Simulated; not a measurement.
# Compressing SbAs: a fit and a missing row

SbAs, R-3m, a = 4.099 Å, c = 10.076 Å. The structure is a COD entry; whether it is the stable form wasn't checked. The program: r2SCAN, PAW, 500 eV, Γ-centred 12×12×12 mesh on 2 atoms, Gaussian smearing 0.10 eV; no spin polarisation. Shape and atoms are relaxed at each volume; pressure is positive in compression.

| V (Å³/atom) | P (GPa) |
| --- | --- |
| 21.505 | ? |
| 22.238 | 8.49 |
| 22.971 | 5.12 |
| 23.704 | 2.33 |
| 24.438 | 0.00 |
| 25.171 | -1.97 |
| 25.904 | -3.66 |
| 26.881 | -5.55 |

Problem. Take V0 = 24.438 Å³/atom, fit the third-order Birch–Murnaghan form to the other rows, and predict the missing pressure.

Solution. With the Eulerian strain f = ½[(V0/V)^(2/3) − 1] and y = P/[3f(1 + 2f)^(5/2)], the form is the line y = B0 + 1.5 B0 (B0′ − 4) f. Rows (f, y): 0.03246, 74.5; 0.02107, 73.1; 0.01027, 71.9; -0.00975, 70.7; -0.01905, 70.6; -0.03077, 70.5. Means f = 0.0007050, y = 71.883; Σ(Δf)² = 0.003005, ΣΔfΔy = 0.1893; the slope is their ratio. y = 71.84 + 63.00 f GPa, so B0 = 71.8 GPa and B0′ = 4 + 2 × (63.00)/(3 × 71.84) = 4.58. At V = 21.505, f = 0.04449, y = 74.64 and P = 12.33 GPa. The run gave 12.48 GPa, so the fit is 0.15 GPa too low, a small miss on the scale of the series.

Wall times with 2 atoms in the input, where recorded: r2SCAN fixed-volume relaxation (7 runs), 32 to 49 s each on one thread of Arm Neoverse V2; r2SCAN cell relaxation, 2.3 min on one thread of Arm Neoverse V1. The times give a sense of scale, and aren't a controlled comparison. The hosts were shared, so the times are rough. The program was a development build.
